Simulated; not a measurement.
## Notes on LuBi$_{2}$IO$_{4}$

```
Bi I O Lu
1.0
     3.86602    0.00000    0.00000
     0.00000    3.86602    0.00000
     0.00000    0.00000    9.53101
Bi I O Lu
2 1 4 1
Cartesian
  1.9330 1.9330 7.0796
  1.9330 1.9330 2.4514
  0.0000 0.0000 4.7655
  1.9330 0.0000 8.1967
  0.0000 1.9330 8.1967
  1.9330 0.0000 1.3343
  0.0000 1.9330 1.3343
  0.0000 0.0000 0.0000
```

Single point with r2SCAN, no spin polarisation. Cutoff 500 eV, PAW datasets, 7×7×3 Γ-centred k mesh, fermi-dirac filling (width 0.1 eV).

Forces: The largest is on Bi1 (and as large on other atoms): 0.26 eV/Å, components (0.00, 0.00, 0.26). It makes 60° with the line to a nearest neighbour, O4 at 2.23 Å.
Contacts: Bi–O at 2.23 Å: least valence density 0.55 e/Å³ and ELF 0.25 there. O–Lu at 2.35 Å: least valence density 0.35 e/Å³ and ELF 0.13 there. I–Bi at 3.58 Å: least valence density 0.10 e/Å³ and ELF 0.12 there, a closed-shell (ionic or weak) contact. Both are smooth PAW fields, read partly inside the augmentation spheres.
Electronic structure: The gap is 2.02 eV, indirect (the least direct gap found is 2.39 eV). A semilocal functional usually gives too small a gap.
Band edges: Within 0.7 eV of the edges, the states project mainly on I p (45 %) and O p (39 %) below the gap and on Bi p (73 %) above it.

Origin: a database entry at a rescaled volume. Caveats: no spin-orbit coupling, which can shift this gap by tenths of an eV.

Run time: the run behind this (8 atoms in its input) needed 1.9 min of wall time on one thread of Arm Neoverse V1. The command was `dft run input.yaml --threads 1 --pin off --max-ram 2560MiB --backend cpu --events-out ev --progress --plain --runs-dir out`. The host was shared with other jobs. The program was a development build.
